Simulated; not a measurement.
Crystal: Ti2CN.

```
Ti N C
1.0
     1.51362    0.87389    4.95553
    -1.51362    0.87389    4.95553
     0.00000   -1.74778    4.95553
Ti N C
2 1 1
Direct
  0.25077 0.25077 0.25077
  0.74923 0.74923 0.74923
  0.50000 0.50000 0.50000
  0.00000 0.00000 0.00000
```

The cell comes from a database or a generator and needn't be the stable form of this composition.

Base run:

- Program: an electronic-structure code
- Functional: PBEsol
- Potentials or basis: built-in PAW
- Cutoff: 420 eV
- Density cutoff: 1680 eV
- k mesh: 10 × 10 × 10
- Occupations: fermi-dirac, width 0.05 eV
- Spin: no spin polarisation
- Hubbard terms: Ti d U = 6 eV

Its results: band gap on the k mesh none (metal or under the smearing width); pressure 2.3 GPa; largest force 0.072 eV/Å.

Question: The run is repeated on the same cell with these changes: hubbard terms from Ti d U = 6 eV to Ti d U = 8 eV. What comes out?

Answer: Band gap on the k mesh none (metal or under the smearing width); pressure 6.0 GPa; largest force 0.127 eV/Å.

Caveats: U without spin polarisation on a metal has little footing; the PAW data sets come from PBE, with cores solved anew for the run's functional, which leaves a small shift of forces and pressure; the density of states is complete only up to the lowest level of the last band computed.

Not every run made on this cell is shown here.

Run times: two timed runs behind this (inputs of 4 atoms) took 11 s of wall time each, on 2 threads of Arm Neoverse V2. Launch command: `dft run input.yaml --threads 2 --pin off --max-ram 5632MiB --backend cpu --events-out ev --progress --plain --runs-dir out`. The hosts were shared with other jobs. The program was a development build.
